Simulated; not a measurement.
**From LuPt3 to YPt3**

All numbers below come from DFT PBE, scalar-relativistic, plane waves, PAW. All cells share a 420 eV cutoff and Γ-centred k meshes spaced about 0.3 Å⁻¹ or finer (0.25 for metals, 2π included). No spin polarisation.

Energies over the elements count from the elements' standard structures at the same level, with no fitted energy shifts.

LuPt3 in the Cu3Au (L1_2) type (Pm-3m (No. 221); COD) has a = 4.083 Å, 17.02 Å³/atom, shortest distance 2.89 Å (Lu–Pt and Pt–Pt), formation energy -1.02 eV/atom, no gap on its mesh:

```cif
data_structure
_symmetry_space_group_name_H-M 'Pm-3m'
_symmetry_Int_Tables_number 221
_cell_length_a 4.0833
_cell_length_b 4.0833
_cell_length_c 4.0833
_cell_angle_alpha 90.000
_cell_angle_beta 90.000
_cell_angle_gamma 90.000
_cell_volume 68.08
loop_
_atom_site_label
_atom_site_type_symbol
_atom_site_symmetry_multiplicity
_atom_site_Wyckoff_symbol
_atom_site_fract_x
_atom_site_fract_y
_atom_site_fract_z
_atom_site_occupancy
Lu1 Lu 1 a 0.00000 0.00000 0.00000 1
Pt1 Pt 3 c 0.00000 0.50000 0.50000 1
```

Task: Y takes the place of Lu, and the cell is relaxed in the same type. What changes?

Result: YPt3 (COD) has a = 4.122 Å, 17.51 Å³/atom, shortest distance 2.91 Å (Y–Pt and Pt–Pt), formation energy -0.99 eV/atom, no gap on its mesh. The volume per atom changes by +2.9 % and the formation energy by +0.04 eV/atom (from unrounded values). The covalent radius goes from 1.87 Å (Lu) to 1.90 Å (Y), a change of +0.03 Å, and the shortest distance changes by +0.02 Å; the electronegativity goes from 1.27 to 1.22.

```
CELL_PARAMETERS angstrom
4.12238 0.00000 0.00000
0.00000 4.12238 0.00000
0.00000 0.00000 4.12238
ATOMIC_POSITIONS crystal
Y 0.00000 0.00000 0.00000
Pt 0.50000 0.50000 0.00000
Pt 0.00000 0.50000 0.50000
Pt 0.50000 0.00000 0.50000
```

Spin–orbit coupling, which can matter for Pt, is left out. Whether either cell is stable depends on other phases, which aren't compared here.
